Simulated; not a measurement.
What a change of settings does to a run on Ge

The cell is the one relaxed in the Materials Project (mp-78), not relaxed further here; entries there can be hypothetical. The listed cell was then made from it by scaling, straining or moving an atom.

First run: DFT, r2SCAN, all-electron LAPW, scalar-relativistic.

Command: `dft run input.yaml --threads 1 --pin off --max-ram 2048MiB --backend cpu --events-out ev --progress --plain --runs-dir out` The run took about 83 s on 1 thread of a shared machine.

```yaml
crystal:
  lattice:
    - [-2.5915398167, 2.5915398167, 1.4066673013]
    - [2.5915398167, -2.5915398167, 1.4066673013]
    - [2.5915398167, 2.5915398167, -1.4066673013]
  atoms:
    - { symbol: Ge, position: [0.25, 0.75, 0.5] }
    - { symbol: Ge, position: [0.5, 0.5, 0.0] }
kpoints:
  mp_grid: { grid: [16, 16, 16] }
scf:
  occupations: { method: fermi_dirac, width: 0.05 }
hamiltonian:
  xc: r2scan
  pseudopotentials: { kind: all_electron, lapw: { basis_error: 0.0005 } }
output:
  forces: true
  stress: true
  eigenvalues: true
```

Result: converged; pressure -1.01 GPa; no gap on the k mesh; 8 SCF iterations.

The input is then changed:

```diff
@@ -8,5 +8,5 @@
     - { symbol: Ge, position: [0.5, 0.5, 0.0] }
 kpoints:
-  mp_grid: { grid: [16, 16, 16] }
+  mp_grid: { grid: [5, 5, 5] }
 scf:
   occupations: { method: fermi_dirac, width: 0.05 }
```

(1) What does the second run give?

Answers

(1) It converged; energy at zero smearing +6.9 meV/atom from the first run; pressure -0.23 GPa; no gap on the k mesh; 6 SCF iterations.
